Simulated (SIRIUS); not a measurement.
# TaRu (Pm-3m) in SIRIUS: reference runs

Reference runs on TaRu: the cell as given.

All numbers are computed with SIRIUS 7.10.0; they aren't measurements. Logs are shortened: lines on timing, memory, paths and dates and some standing lists are left out, and cuts for length are marked. The log counts tension as positive stress, the text compression.

## (1) The structure

The structure is cubic, space group Pm-3m (No. 221). The conventional cell has a = 3.187 Å, b = 3.187 Å, c = 3.187 Å, α = 90.00°, β = 90.00°, γ = 90.00°. Ta (site symmetry m-3m) is surrounded by 8 Ru at 2.76 Å. Ru (site symmetry m-3m) has 8 Ta at 2.76 Å as nearest neighbours.

## (2) Single point, PBE

Contents of sirius.json:

```json
{
  "control": {
    "processing_unit": "cpu",
    "verbosity": 2,
    "num_bands_to_print": 23,
    "print_forces": true,
    "print_stress": true
  },
  "parameters": {
    "electronic_structure_method": "pseudopotential",
    "xc_functionals": ["XC_GGA_X_PBE", "XC_GGA_C_PBE"],
    "gk_cutoff": 9.2,
    "pw_cutoff": 18.4,
    "ngridk": [8, 8, 8],
    "shiftk": [0, 0, 0],
    "smearing": "fermi_dirac",
    "smearing_width": 0.0018374661,
    "num_bands": 23,
    "num_mag_dims": 0,
    "num_dft_iter": 100,
    "energy_tol": 1e-08,
    "density_tol": 1e-06
  },
  "iterative_solver": {
    "type": "davidson",
    "min_tolerance": 1e-09,
    "tolerance_scale": [0.1, 0.25]
  },
  "mixer": {
    "type": "anderson",
    "beta": 0.7,
    "max_history": 8
  },
  "settings": {
    "tol_ne": 1e-10,
    "pseudo_grid_cutoff": 6.5
  },
  "unit_cell": {
    "lattice_vectors": [
      [6.022557159182, 0.0, 0.0],
      [0.0, 6.022557159182, 0.0],
      [0.0, 0.0, 6.022557159182]
    ],
    "atom_coordinate_units": "lattice",
    "atom_types": ["Ta", "Ru"],
    "atom_files": {
      "Ta": "Ta.json",
      "Ru": "Ru.json"
    },
    "atoms": {
      "Ta": [
        [0.5, 0.5, 0.5]
      ],
      "Ru": [
        [0.0, 0.0, 0.0]
      ]
    }
  }
}
```

Potentials or basis: PseudoDojo 0.4.1 PBE standard (scalar relativistic).

On the command line:

```bash
upf_to_json Ta.upf
upf_to_json Ru.upf
OMP_NUM_THREADS=1 sirius.scf --input=sirius.json --output=out.json --task=0
```

Output:

```text
[info] SIRIUS version : 7.10.0
[info] number of MPI ranks           : 1
[info] MPI grid                      : 1 1
[info] maximum number of OMP threads : 1
[fft] FFT context for density and potential
[fft] =====================================
[fft]   comm size                             : 1
[fft]   plane wave cutoff                     : 18.4
[fft]   grid size                             : 40 40 40   total : 64000
[fft]   grid limits                           : -19 20   -19 20   -19 20
[fft]   number of G-vectors within the cutoff : 11492
[fft]   local number of G-vectors             : 11492
[fft]   number of G-shells                    : 640
[fft] FFT context for coarse grid
[fft] =====================================
[fft]   comm size                             : 1
[fft]   plane wave cutoff                     : 18.4
[fft]   grid size                             : 40 40 40   total : 64000
[fft]   grid limits                           : -19 20   -19 20   -19 20
[fft]   number of G-vectors within the cutoff : 11492
[fft]   local number of G-vectors             : 11492
[fft]   number of G-shells                    : 640
[unit cell] lattice vectors
[unit cell]   a1 :       6.0225571592      0.0000000000      0.0000000000
[unit cell]   a2 :       0.0000000000      6.0225571592      0.0000000000
[unit cell]   a3 :       0.0000000000      0.0000000000      6.0225571592
[unit cell] reciprocal lattice vectors
[unit cell]   b1 :       1.0432753299      0.0000000000      0.0000000000
[unit cell]   b2 :       0.0000000000      1.0432753299      0.0000000000
[unit cell]   b3 :       0.0000000000      0.0000000000      1.0432753299
[unit cell] unit cell volume :       218.44534353 [a.u.^3]
[unit cell] 1/sqrt(omega)    :         0.06765947
[unit cell] MT volume        :         0.00000000 ( 0.00%)
[unit cell] IT volume        :       218.44534353 (100.00%)
[unit cell] number of atom types : 2
[unit cell] type id : 0 symbol : Ta mt_radius :  14.490000 num_atoms : 1
[unit cell] type id : 1 symbol : Ru mt_radius :  15.830000 num_atoms : 1
[unit cell] total number of atoms : 2
[unit cell] number of symmetry classes : 2
[unit cell] number of PAW atoms : 0
[unit cell] atom id  type id  class id             position                      vector_field
[unit cell] ------------------------------------------------------------------------------------------
[unit cell]      0        0        0      0.50000   0.50000   0.50000      0.00000   0.00000   0.00000
[unit cell]      1        1        1      0.00000   0.00000   0.00000      0.00000   0.00000   0.00000
[unit cell] atom id         position (Cartesian, a.u.)
[unit cell] ---------------------------------------------
[unit cell]      0       3.011279    3.011279    3.011279
[unit cell]      1       0.000000    0.000000    0.000000
[unit cell] class id : 0 atom id : 0
[unit cell] class id : 1 atom id : 1
[unit cell] minimum bond length:     5.215687
[unit cell] total number of pseudo wave-functions: 20
[sym] space group number   : 221
[sym] international symbol : Pm-3m
[sym] Hall symbol          : -P 4 2 3
[sym] space group transformation matrix :
[sym]   1.0000  0.0000  0.0000
[sym]   0.0000  1.0000  0.0000
[sym]   0.0000  0.0000  1.0000
[sym] space group origin shift :
[sym]   0.0000  0.0000  0.0000
[sym] number of space group operations  : 48
[sym] number of magnetic group operations : 48
[sym] metric tensor error: 0.0000e+00
[sym] rotation matrix error: 0.0000e+00
[sym] symmetry operations
[... list of symmetry operations ...]
[... 195 lines left out ...]
[find] | SCF iteration   2 out of 100|
[diagonalize] iterative solver tolerance (occupied, empty): 0.000434354 0.000434354
[diagonalize] average number of iterations: 3.91429
[... levels, occupations and energy terms ...]
[find] Total energy                   :    -166.18753406 (Ha),    -332.37506813 (Ry)
[find] Free energy (E-TS)             :    -166.18844680 (Ha),    -332.37689360 (Ry)
[find] band gap (eV)                  :       0.00000000
[find] Efermi                         :       0.78399562
[find] iteration : 2, RMS : 1.038566860829e-02, energy difference : -2.312989992426e-01
[find] Hartree energy of density residual : 6.607075507939e-02
[find] | SCF iteration   3 out of 100|
[diagonalize] iterative solver tolerance (occupied, empty): 0.000108589 0.000108589
[diagonalize] average number of iterations: 3.14286
[find] Total energy                   :    -166.20389140 (Ha),    -332.40778279 (Ry)
[find] Free energy (E-TS)             :    -166.20467211 (Ha),    -332.40934423 (Ry)
[find] band gap (eV)                  :       0.00000000
[find] Efermi                         :       0.77193616
[find] iteration : 3, RMS : 5.131443163902e-03, energy difference : -1.635733481612e-02
[find] Hartree energy of density residual : 2.187487027135e-02
[find] | SCF iteration   4 out of 100|
[diagonalize] iterative solver tolerance (occupied, empty): 2.71471e-05 2.71471e-05
[... 47 lines left out ...]
[find] Free energy (E-TS)             :    -166.20601748 (Ha),    -332.41203495 (Ry)
[find] band gap (eV)                  :       0.00000000
[find] Efermi                         :       0.77440778
[find] iteration : 9, RMS : 3.940586666135e-06, energy difference : 2.378933459113e-07
[find] Hartree energy of density residual : 1.088286592937e-08
[find] | SCF iteration  10 out of 100|
[diagonalize] iterative solver tolerance (occupied, empty): 6.62772e-09 6.62772e-09
[diagonalize] average number of iterations: 3.28571
[find] Total energy                   :    -166.20501900 (Ha),    -332.41003801 (Ry)
[find] Free energy (E-TS)             :    -166.20601748 (Ha),    -332.41203496 (Ry)
[find] band gap (eV)                  :       0.00000000
[find] Efermi                         :       0.77440540
[find] iteration : 10, RMS : 8.441632343990e-07, energy difference : -4.293747224438e-08
[find] Hartree energy of density residual : 4.063568237273e-10
[find] bands are converged : true
[find] iterative solver converged : false
[find] +------------------------------+
[find] | SCF iteration  11 out of 100|
[find] +------------------------------+
[diagonalize] iterative solver tolerance (occupied, empty): 1.65693e-09 1.65693e-09
[diagonalize] average number of iterations: 3.11429
[diagonalize] Lowest band energies
[diagonalize] ik:    0   -1.914744   -1.752129   -0.811454   -0.811454   -0.811454   -0.514181   -0.514181   -0.514181    0.451379    0.561033    0.561033    0.688310    0.688310    0.688310    0.810373    0.810373    0.920389    0.920389    0.920389    1.065016    1.065016    1.065016    1.378692
[diagonalize] ik:    1   -1.914698   -1.752083   -0.811939   -0.811361   -0.811361   -0.515922   -0.514180   -0.514180    0.463858    0.567306    0.570280    0.687256    0.687256    0.692375    0.796286    0.815230    0.884415    0.884415    0.911994    1.027636    1.114283    1.114283    1.325398
[diagonalize] ik:    2   -1.914587   -1.751973   -0.813103   -0.811135   -0.811135   -0.520070   -0.514178   -0.514178    0.498449    0.585585    0.592450    0.685837    0.685837    0.703386    0.760485    0.823894    0.829816    0.829816    0.890950    0.962819    1.207919    1.207919    1.330247
[diagonalize] ik:    3   -1.914475   -1.751864   -0.814260   -0.810908   -0.810908   -0.524141   -0.514176   -0.514176    0.546146    0.609189    0.613338    0.686685    0.686685    0.716780    0.716906    0.789013    0.789013    0.815740    0.867930    0.931536    1.310286    1.310286    1.327146
[diagonalize] ik:    4   -1.914429   -1.751818   -0.814737   -0.810814   -0.810814   -0.525806   -0.514176   -0.514176    0.582192    0.602401    0.634833    0.688137    0.688137    0.689062    0.723695    0.773377    0.773377    0.803009    0.857347    0.932446    1.289500    1.316873    1.336496
[diagonalize] ...
[diagonalize] ik:   30   -1.914074   -1.751135   -0.814680   -0.814680   -0.812302   -0.523307   -0.523307   -0.518445    0.590207    0.601943    0.626543    0.626543    0.722627    0.722627    0.762666    0.778360    0.864251    0.924846    1.021892    1.021892    1.064990    1.109901    1.241391
[diagonalize] ik:   31   -1.914060   -1.751108   -0.813973   -0.813815   -0.813815   -0.522220   -0.522220   -0.521803    0.607449    0.632617    0.632617    0.653948    0.665854    0.665854    0.780727    0.780727    0.887921    0.887921    0.992416    1.087203    1.130140    1.130140    1.137291
[diagonalize] ik:   32   -1.914025   -1.751043   -0.814433   -0.813841   -0.813672   -0.523538   -0.522311   -0.521869    0.612629    0.622428    0.636421    0.654928    0.667104    0.686239    0.768990    0.777616    0.888543    0.913509    1.031574    1.058646    1.075422    1.129168    1.165684
[diagonalize] ik:   33   -1.913991   -1.750977   -0.814313   -0.814313   -0.813618   -0.523572   -0.523572   -0.522161    0.623128    0.631207    0.631207    0.643173    0.685029    0.685029    0.763687    0.772128    0.902405    0.927154    1.050011    1.052209    1.082445    1.082445    1.178658
[diagonalize] ik:   34   -1.913957   -1.750912   -0.814161   -0.814161   -0.814161   -0.523682   -0.523682   -0.523682    0.637535    0.637535    0.637535    0.666791    0.666791    0.666791    0.764113    0.764113    0.928122    0.928122    1.028770    1.053676    1.113687    1.113687    1.113687
[find] Charges and magnetic moments
[find] --------------------------------------------------------------------------------
[find] total charge          : 29.000000
[find] Energy
[find] --------------------------------------------------------------------------------
[find] valence_eval_sum               :      -6.93056483
[find] <rho|V^{XC}>                   :     -24.19107625
[find] <rho|E^{XC}>                   :     -31.85607959
[find] <mag|B^{XC}>                   :       0.00000000
[find] <rho|V^{H}>                    :      47.60374456
[find] one-electron contribution      :     -30.34323315 (Ha),     -60.68646630 (Ry)
[find] hartree contribution           :      23.80187228
[find] xc contribution                :     -31.85607959
[find] ewald contribution             :    -127.80757008
[find] PAW contribution               :       0.00000000
[find] smearing (-TS)                 :      -0.00099847
[find] SCF correction                 :      -0.00000848
[find] Total energy                   :    -166.20501901 (Ha),    -332.41003802 (Ry)
[find] Free energy (E-TS)             :    -166.20601748 (Ha),    -332.41203496 (Ry)
[find] band gap (eV)                  :       0.00000000
[find] Efermi                         :       0.77440500
[find] iteration : 11, RMS : 3.556687945775e-07, energy difference : -6.130562724138e-09
[find] Hartree energy of density residual : 5.469147598468e-11
[find] bands are converged : true
[find] iterative solver converged : true
[find] converged after 12 SCF iterations!
[find] Charges and magnetic moments
[find] --------------------------------------------------------------------------------
[find] total charge          : 29.000000
[find] Energy
[find] --------------------------------------------------------------------------------
[find] valence_eval_sum               :      -6.93056483
[find] <rho|V^{XC}>                   :     -24.19107625
[find] <rho|E^{XC}>                   :     -31.85607959
[find] <mag|B^{XC}>                   :       0.00000000
[find] <rho|V^{H}>                    :      47.60374456
[find] one-electron contribution      :     -30.34323315 (Ha),     -60.68646630 (Ry)
[find] hartree contribution           :      23.80187228
[find] xc contribution                :     -31.85607959
[find] ewald contribution             :    -127.80757008
[find] PAW contribution               :       0.00000000
[find] smearing (-TS)                 :      -0.00099847
[find] SCF correction                 :      -0.00000848
[find] Total energy                   :    -166.20501901 (Ha),    -332.41003802 (Ry)
[find] Free energy (E-TS)             :    -166.20601748 (Ha),    -332.41203496 (Ry)
[find] band gap (eV)                  :       0.00000000
[find] Efermi                         :       0.77440500
[ground_state] === stress tensor components [kbar] ===
[ground_state] === stress_kin ===
[ground_state] -44601.164876    0.000000    0.000000
[ground_state]     0.000000-44601.164876    0.000000
[ground_state]     0.000000    0.000000-44601.164876
[ground_state] === stress_har ===
[ground_state] -10685.741894    0.000000    0.000000
[ground_state]     0.000000-10685.741894   -0.000000
[ground_state]     0.000000   -0.000000-10685.741894
[ground_state] === stress_ewald ===
[ground_state] 57378.625081    0.000000   -0.000000
[ground_state]     0.00000057378.625081    0.000000
[ground_state]    -0.000000    0.00000057378.625081
[ground_state] === stress_vloc ===
[ground_state] 10917.757724    0.000000    0.000000
[ground_state]     0.00000010917.757724   -0.000000
[ground_state]     0.000000   -0.00000010917.757724
[ground_state] === stress_xc ===
[ground_state] -9934.707285    0.000000    0.000000
[ground_state]     0.000000-9934.707285    0.000000
[ground_state]     0.000000    0.000000-9934.707285
[ground_state] === stress_core ===
[ground_state] 20212.699438    0.000000    0.000000
[ground_state]     0.00000020212.699438    0.000000
[ground_state]     0.000000    0.00000020212.699438
[ground_state] === stress_nonloc ===
[ground_state] -23260.910704    0.000000   -0.000000
[ground_state]     0.000000-23260.910704   -0.000000
[ground_state]    -0.000000   -0.000000-23260.910704
[ground_state] === stress_us_nl ===
[ground_state] -23260.910704    0.000000   -0.000000
[ground_state]     0.000000-23260.910704   -0.000000
[ground_state]    -0.000000   -0.000000-23260.910704
[ground_state] === stress_total ===
[ground_state]    26.557485    0.000000    0.000000
[ground_state]     0.000000   26.557485    0.000000
[ground_state]     0.000000    0.000000   26.557485
[ground_state] ==== total Forces in Ha/bohr =====
[ground_state] atom:    0, force:       0.0000000      0.0000000      0.0000000
[... 14 lines left out ...]
[ground_state] atom:    0, force:       0.0000000      0.0000000      0.0000000
[ground_state] atom:    1, force:       0.0000000      0.0000000      0.0000000
[~DFT_ground_state] local op. applied: 22418
[~DFT_ground_state] evp. work count: 3991.2
[~DFT_ground_state] number of iterative solver steps: 1296
```

Wall time 58 s (1 thread of Arm Neoverse V1, shared host); peak memory 0.37 GiB.

Results:

```yaml
Free_energy: -4522.6961 eV
Pressure: -2.7 GPa
Band_gap_on_the_k_mesh: none (metal or under the smearing width)
```
